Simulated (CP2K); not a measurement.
Runs of CP2K 2026.2 on CdAu. The structure is cubic, space group Pm-3m (No. 221). The conventional cell has a = 3.320 Å, b = 3.320 Å, c = 3.320 Å, α = 90.00°, β = 90.00°, γ = 90.00°. Around Au (site symmetry m-3m) lie 8 Cd at 2.88 Å. Around Cd (site symmetry m-3m) lie 8 Au at 2.88 Å. 

```tsv
level	cutoff of the non-local correlation (Ry)	gap on the mesh (eV)	pressure (GPa)	relaxed volume (Å³/atom)
PBE	-	none	0.0	19.74
LDA	-	none	0.0	(a)
BEEF-vdW	300	none	0.0	20.64
PBEsol	-	none	0.0	18.70
```

Alike in all rows: task relaxation of cell and atoms; potentials or basis POTENTIAL_UZH Au GTH-PBE-q11, Cd GTH-PBE-q12; TZVP-MOLOPT-PBE-GTH basis; no spin polarisation; cell relaxed; k mesh 6 × 6 × 6; smearing fermi-dirac 0.05 eV.

Q: Fill in the values left out.

A: (a) 18.31.

Caveats: with these potentials and basis sets, volumes of gold and of layered tellurides can stand 1.5 % and more from those of plane-wave programs; the basis of atomic orbitals isn't converged, which shifts pressures, moduli and gaps; the potentials were made for another functional, which shifts forces and pressure (some runs).

A k mesh can miss the band edges, and the runs leave out spin-orbit coupling on Au, Cd.

A gap of «none» marks a metal or a gap under the smearing width.

Wall-clock times with 2 atoms in the input: LDA cell relaxation, 2.3 min; PBEsol cell relaxation, 3.4 min; PBE cell relaxation, 4.2 min; BEEF-vdW cell relaxation, 5.4 min. They ran on one thread of Arm Neoverse V1. Launch command: `OMP_NUM_THREADS=1 cp2k.psmp -i cdau_vcrelax.inp -o cdau_vcrelax.out`. The times give a sense of scale, and aren't a controlled comparison. The hosts were shared, so the times are rough.
